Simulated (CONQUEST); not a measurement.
Runs of CONQUEST 1.3 on PbSe (Clausthalite). It takes space group Fm-3m (No. 225, cubic). Conventional cell: a = 6.121 Å, b = 6.121 Å, c = 6.121 Å, α = 90.00°, β = 90.00°, γ = 90.00°. Pb (site symmetry m-3m) has 6 Se at 3.06 Å as nearest neighbours. Se (site symmetry m-3m) has 6 Pb at 3.06 Å as nearest neighbours. 

```csv
task,level,potentials or basis,cell,k mesh,smearing,SCF tolerance,ensemble,temperature,max steps of the ions,mesh quality,gap on the mesh (eV),pressure (GPa),largest force (eV/Å)
single point,PBE,"PseudoDojo NC PBE, DZP, grid cutoff 300 Ha","atoms moved at random, drawn with an rms of 0.05 Å",6 × 6 × 5,fermi-dirac 0.05 eV,1e-06,-,-,-,not flagged,0.81,3.0,0.03
single point,PBE,"PseudoDojo NC PBE, DZP, grid cutoff 120 Ha",as given,6 × 6 × 5,fermi-dirac 0.05 eV,1e-06,-,-,-,not flagged,-,2.9,-
single point,PBE,"PseudoDojo NC PBE, DZ, grid cutoff 120 Ha",as given,6 × 6 × 5,fermi-dirac 0.05 eV,1e-06,-,-,-,not flagged,-,4.2,-
single point,PBE,"PseudoDojo NC PBE, SZP, grid cutoff 120 Ha","atoms moved at random, drawn with an rms of 0.05 Å",6 × 6 × 5,fermi-dirac 0.05 eV,1e-06,-,-,-,not flagged,0.98,3.5,0.07
single point,PBE,"PseudoDojo NC PBE, DZ, grid cutoff 120 Ha","atoms moved at random, drawn with an rms of 0.05 Å",6 × 6 × 5,fermi-dirac 0.05 eV,1e-06,-,-,-,not flagged,0.80,4.2,0.07
single point,PBE,"PseudoDojo NC PBE, SZP, grid cutoff 120 Ha",as given,6 × 6 × 5,fermi-dirac 0.05 eV,1e-06,-,-,-,not flagged,-,3.5,-
single point,PBE,"PseudoDojo NC PBE, SZ, grid cutoff 120 Ha",as given,6 × 6 × 5,fermi-dirac 0.05 eV,1e-06,-,-,-,not flagged,-,(a),-
```

Alike in all rows: no spin polarisation.

Q: Estimate the missing entries.

A: (a) 6.2.

Caveats: the basis of atomic orbitals isn't converged, which shifts pressures, moduli and gaps; the atomic basis is small (some runs); the run breaks the cell's symmetry a little (some runs); spin-orbit coupling is left out, which as a rule narrows the gap of such compounds by several tenths of an eV (some runs); an odd mesh through Γ misses points on the zone boundary, where band edges often lie (some runs); the box holds several primitive cells, so bands are folded and the points are those of the box's own zone (some runs).

A k mesh can miss the band edges, and the runs leave out spin-orbit coupling on Pb, Se.

Cost: 7 timed runs behind this (PBE single point) needed 14 to 62 s of wall time each (median 32 s), on one thread of AMD EPYC 9R45 (Zen 5) or Intel Xeon 6975P-C (Granite Rapids). Launch command: `Conquest`. The hosts were shared, so the times are rough.
